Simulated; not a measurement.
# Axial (c/a) deformation path in NaNbN₂

Level of theory: DFT LDA, scalar-relativistic, plane waves, PAW. The runs took a 420 eV cutoff, a Γ-centred 12×12×12 mesh and Gaussian smearing (0.05 eV). No spin polarisation. Energies are free energies at this smearing, counted from the undisturbed cell; pressure is positive in compression.

Zero of the scan (as given, not relaxed at this level; it stands at -10.9 GPa, and it needn't be the usual structure):

```xyz
4
Lattice="1.5721 0.9076 5.6443 -1.5721 0.9076 5.6443 0.0000 -1.8153 5.6443" Properties=species:S:1:pos:R:3 pbc="T T T"
Na    0.0000    0.0000    8.4664
Nb    0.0000    0.0000    0.0000
N     0.0000    0.0000   12.3973
N     0.0000    0.0000    4.5355
```

At fixed volume and fractional coordinates, lengths along (0.000, 0.000, 1.000) are scaled against those across it; ρ is that ratio over its starting value. At -11 GPa the given cell is far from its own equilibrium, so these figures belong to a strongly strained crystal.

| ρ | ΔE (meV/atom) |
| --- | --- |
| 0.850 | 164.5 |
| 0.920 | 51.1 |
| 0.960 | 15.2 |
| 1.000 | 0.0 |
| 1.100 | 47.5 |
| 1.200 | 203.4 |

Task: Predict the gap on the mesh (eV) at each point.

Result:
```
    ρ  gap on the mesh (eV)
0.850                  0.82
0.920                  1.10
0.960                  1.03
1.000                  0.92
1.100                  0.50
1.200                  0.00
```
Where the gap reads zero the k-mesh, chosen for the insulator, is on the coarse side.

Timing: 6 of the runs behind this (LDA single point; inputs of 4 atoms) took 8.7 to 11 s of wall time each (median 9.8 s), on one thread (processor not recorded). Launch command: `dft run input.yaml --threads 1 --pin off --max-ram 1228MiB --backend cpu --events-out ev --progress --plain --runs-dir out`. The program was a development build.
